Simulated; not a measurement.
Two-dimensional strain map in SiF₄

The calculation used DFT PBE+D3(BJ), scalar-relativistic, plane waves, PAW. The runs took a 420 eV cutoff, a Γ-centred 6×6×6 mesh and Gaussian smearing (0.05 eV). No spin polarisation. Energies are free energies at this smearing, counted from the undisturbed cell; pressure is positive in compression.

Zero of the scan (as given, not relaxed at this level; it stands at -5.0 GPa, and it needn't be the usual structure):

```
Si F
1.0
    -2.70500    2.70500    2.70500
     2.70500   -2.70500    2.70500
     2.70500    2.70500   -2.70500
Si F
1 4
Direct
  0.00000 0.00000 0.00000
  0.34400 0.34400 0.34400
  0.65600 0.00000 0.00000
  0.00000 0.00000 0.65600
  0.00000 0.65600 0.00000
```

The cell is strained by p along both x and y and by q along z, fractional coordinates fixed. Points are written (p, q).

Energy above the undisturbed cell in meV/atom (a dash: not computed):

```
 p \ q  -0.030  0.000  0.030
-0.030    -9.0  -13.1      ?
 0.000    -9.9    0.0   19.5
 0.030       ?   44.1      –
```

**Question.** Fill in the withheld energies.

**Answer.** (-0.030, 0.030): -5.9; (0.030, -0.030): 23.1.

Timing: 8 of the runs behind this (PBE+D3(BJ) single point; inputs of 5 atoms) needed 2.2 to 6.1 s of wall time each (median 4.5 s), on one thread (processor not recorded). Launch command: `dft run input.yaml --threads 1 --pin off --max-ram 1228MiB --backend cpu --events-out ev --progress --plain --runs-dir out`. The program was a development build.
